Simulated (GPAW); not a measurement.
Crystal: Li2O.

```xyz
3
Lattice="0.0000 2.3269 2.3269 2.3269 0.0000 2.3269 2.3269 2.3269 0.0000" Properties=species:S:1:pos:R:3 pbc="T T T"
O     0.0000    0.0000    0.0000
Li    1.1634    1.1634    1.1634
Li    3.4903    3.4903    3.4903
```

The cell comes from a database or a generator and needn't be the stable form of this composition.

```yaml
Program: GPAW 26.7.0
Task: single point
Functional: PBE
Potentials_or_basis: GPAW PAW data sets (gpaw-data 1.2.1)
Cutoff: 800 eV
Basis: pw
k_mesh: 10 × 10 × 10
Occupations: fermi-dirac, width 0.05 eV
Spin: no spin polarisation
```

On this cell: pressure 1.1 GPa; largest force zero by symmetry; band gap on the k mesh 4.93 eV, indirect (least direct gap 5.09 eV).

The same run follows on a disturbed copy (atoms moved at random, drawn with an rms of 0.05 Å):

```
O Li
1.0
     0.00000    2.32685    2.32685
     2.32685    0.00000    2.32685
     2.32685    2.32685    0.00000
O Li
1 2
Direct
  0.98517 0.00708 0.01581
  0.25708 0.23474 0.27505
  0.75130 0.73998 0.75352
```

Problem. What changes?

Solution. The energy moves by +6.9 meV/atom; pressure 1.4 GPa; largest force 0.342 eV/Å; band gap on the k mesh 4.86 eV, indirect (least direct gap 5.02 eV).

Forces in eV/Å, atoms in the order of the input:
```
O   -0.263  0.218  0.008
Li  -0.001 -0.334 -0.022
Li   0.265  0.115  0.014
```

Stress tensor (GPa, compression positive):
```
 1.38 -0.24 -0.16
-0.24  1.52 -0.10
-0.16 -0.10  1.42
```

A k mesh can miss the band edges.

Of two timed runs behind this (PBE single point; inputs of 3 atoms), the shorter took 18 s of wall time and the longer 2.2 min, on one thread of Intel Xeon Platinum 8375C (Ice Lake). The hosts were shared with other jobs.
